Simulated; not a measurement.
## A run on TiSi that went wrong

Someone meant to compute TiSi with PBE, plane waves and PAW and wrote this input.

```yaml
crystal:
  lattice:
    - [3.798949, 0.0, 0.0]
    - [0.0, 1.806697, 2.139481]
    - [0.0, -1.806697, 2.139481]
  atoms:
    - { symbol: Ti, position: [0.0, 0.044836, 0.044836] }
    - { symbol: Si, position: [0.5, 0.556664, 0.556664] }
basis:
  ecutwfc: 420
kpoints:
  mp_grid: { grid: [12, 16, 16] }
hamiltonian:
  xc: pbe
scf:
  occupations: { method: gaussian, width: 0.1 }
output:
  forces: true
  stress: true
  eigenvalues: true
magnetization:
  spin_orbit: true
```

Command:

```bash
dft run input.yaml --threads 1 --pin off --max-ram 2560MiB --backend cpu --events-out ev --progress --plain --runs-dir out
```

Output, shortened:

```text
Error: inconsistent input (magnetization.spin_orbit, magnetization.noncollinear): true requires noncollinear: true — spin–orbit coupling acts on 2-spinor wavefunctions; set both flags
```

Task: What is the cause?
A. A cutoff meant in rydberg typed as eV
B. Spin-orbit coupling without non-collinear spin
C. Starting moments without spin polarisation
D. A Hubbard U on a shell that the atom lacks
E. Starting moments far too small

Result: B. The coupling acts on two-component spinors. The cure is the spin-orbit key removed, as no coupling was intended (to keep it, non-collinear spin must be switched on).

Fix:

```diff
-magnetization:
-  spin_orbit: true
```

Result of the mended run: a pressure of -0.10 GPa, a largest force of 0.039 eV/Å, no gap.

Time of the mended run: 22 s on 1 thread of Arm Neoverse V1, with other jobs on the host, peak memory 0.48 GiB.